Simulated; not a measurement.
## C: pressure against volume per atom

Results calculated with an electronic-structure code, not measured. Periodic Kohn-Sham DFT of a crystal at fixed atoms; pressure and stress are positive in compression; the energy is the free energy less that of spherical unpolarised free atoms; site moments are those in the method's own spheres, positive along +z.

Cell of the first row (space group Fmmm, No. 69):
```
CELL_PARAMETERS angstrom
0.00000 2.08360 3.27970
1.20290 0.00000 3.27970
1.20290 2.08360 0.00000
ATOMIC_POSITIONS crystal
C 0.16667 0.83333 0.16667
C 0.83333 0.16667 0.83333
```

Settings of every row: method frozen-core PAW; functional PBEsol; relativity scalar; k mesh 18x18x18; filling fermi-dirac; smearing width 0.05 eV; wave cutoff 420 eV; paw set soft_2.

Atom start moment: 0 on all atoms.

Limits: PAW files made with PBE; a layered crystal: even scaling strains the bonds within the layers, so this curve is stiffer than the crystal under pressure.

Limits of some rows: small gap, it may come from the mesh (row 1, 2, 3, 4, 5, 7, 8, 9, 10).

```
row  volume per atom (Å³)  pressure (GPa)
  1                  8.22          21.229
  2                 8.225          21.041
  3                 8.395           14.02
  4                  8.57            7.44
  5                 8.657               ?
  6                 8.745           1.435
  7                 8.832          -1.369
  8                  8.92           -4.05
  9                 9.095          -9.059
 10                  9.27         -13.634
```

Question: what pressure should row 5 give?

Worked fit of pressure. Take u = (V_r/V)^(2/3) − 1 with V_r = 8.745 Å³ an atom, which is twice the finite (Eulerian) strain; such expansions in the strain, on which the Birch-Murnaghan equation of state is built, carry the rest volume and the bulk modulus. The shown rows have u = 0.04214, 0.04172, 0.0276, 0.01357, 0, -0.00658, -0.01312, -0.02582, -0.03812. Least squares give pressure = 1.4301 + 430.644 × u + 935.3 × u² GPa; a straight line predicts inner rows, each left out in turn, worse (root mean square 0.61 against 0.014 GPa). The rows lie off it by -0.009, 0.016, -0.008, -0.006, 0.005, -0.006, 0.009, 0.007, -0.007 (root mean square 0.0087 GPa). The pressure vanishes at u = -0.0033, or V = 8.789 Å³ an atom, and there the bulk modulus at fixed shape and fractions is B = −V dP/dV = (2/3)(1 + u) dP/du = 282 GPa. Letting shape and atoms relax would as a rule lower it, by much in layered, chain or molecular crystals. The withheld row has u = 0.00677, so the fit gives 1.4301 + 430.644 × (0.00677) + 935.3 × (0.00677)² = 4.388 GPa.

The calculation gave 4.369 GPa. The fit lies 0.019 GPa (0.054 % of the column's range) above it; its largest miss of a shown row is 0.016 GPa.

Run times: 10 timed runs behind this (inputs of 2 atoms) took 7.9 to 23 s of wall time each (median 11 s), on one thread of Arm Neoverse V2. Launch command: `dft run input.yaml --threads 1 --pin off --max-ram 3072MiB --backend cpu --events-out ev --progress --plain --runs-dir out`. The hosts were shared, so the times are rough. The program was a development build.
